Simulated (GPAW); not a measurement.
# ErH2 in GPAW: convergence with k mesh

Input of the first run (k mesh 2 × 2 × 2); the others differ in this setting and in those tied to it:

The input run.py:

```python
from ase.dft.bandgap import bandgap
from ase.io import read, write
from ase.units import GPa
from gpaw import GPAW, PW

atoms = read('ErH2.xyz')
atoms.set_initial_magnetic_moments([3.0, 0.0, 0.0])

calc = GPAW(mode=PW(800),
            xc='MGGA_X_R2SCAN+MGGA_C_R2SCAN',
            kpts={'size': (2, 2, 2), 'gamma': True},
            occupations={'name': 'fermi-dirac', 'width': 0.05},
            nbands=26,
            convergence={'density': 1e-05, 'energy': 1e-05},
            maxiter=100,
            txt='gpaw.txt')
atoms.calc = calc
energy = atoms.get_potential_energy()
forces = atoms.get_forces()
stress = atoms.get_stress()
calc.write('gs.gpw')
write('result.traj', atoms)
print(f'Energy: {energy:.6f} eV')
print('Forces (eV/A):')
print(forces.round(4))
print('Stress (GPa):', (stress / GPa).round(3))
print('Moments:', calc.get_magnetic_moments().round(3))
print('Fermi level:', round(calc.get_fermi_level(), 4), 'eV')
print(f'Gap: {bandgap(calc)[0]:.4f} eV, direct: {bandgap(calc, direct=True)[0]:.4f} eV')
```

The input ErH2.xyz:

```xyz
3
Lattice="0.0000000000 2.5615000000 2.5615000000 2.5615000000 0.0000000000 2.5615000000 2.5615000000 2.5615000000 0.0000000000" Properties=species:S:1:pos:R:3 pbc="T T T"
Er     0.0000000000      0.0000000000      0.0000000000
H      3.8422500000      3.8422500000      3.8422500000
H      1.2807500000      1.2807500000      1.2807500000
```

Potentials or basis: GPAW PAW data sets (gpaw-data 1.2.1), pw.

The run is started by

```bash
$ OMP_NUM_THREADS=1 python run.py
```

Hardware: 1 thread of Arm Neoverse V1 (shared host).

```csv
k mesh,"energy less the tightest run, at zero smearing (meV/atom)",pressure (GPa),largest site moment (μB),SCF cycles,CPU time (s),peak memory (GiB)
2 × 2 × 2,-52.27,5.41,2.60,20,57,0.94
3 × 3 × 3,37.71,5.41,2.60,22,75,0.94
4 × 4 × 4,9.35,5.28,2.45,19,110,0.95
5 × 5 × 5,-2.30,4.81,2.56,19,120,0.95
6 × 6 × 6,-0.31,5.03,2.50,22,220,0.96
7 × 7 × 7,1.08,4.92,2.52,19,230,0.97
8 × 8 × 8,0.62,4.95,2.52,18,310,0.99
10 × 10 × 10,0.00,4.93,2.52,19,510,1
```

Against the tightest run, the energy stays within 1 meV/atom from 8 × 8 × 8 on; the pressure stays within 0.1 GPa from 7 × 7 × 7 on; the largest site moment stays within 0.02 μB from 7 × 7 × 7 on. Meshes of other sizes hit other points, so gaps and Fermi surfaces needn't settle smoothly. The tightest run that finished is the yardstick and may itself not be fully converged.

Caveat, for the tightest run too: one-centre terms of the f shell are cut off; the magnetic or orbital state may not be the lowest; the PAW data sets were made with another functional, which shifts forces and pressure a little; spin-orbit coupling is left out, which moves the levels of the heavy elements; without U or exact exchange the f levels are misplaced, which can close gaps and shift moments and volumes. The state reached can hang on the start; a lower one may exist.
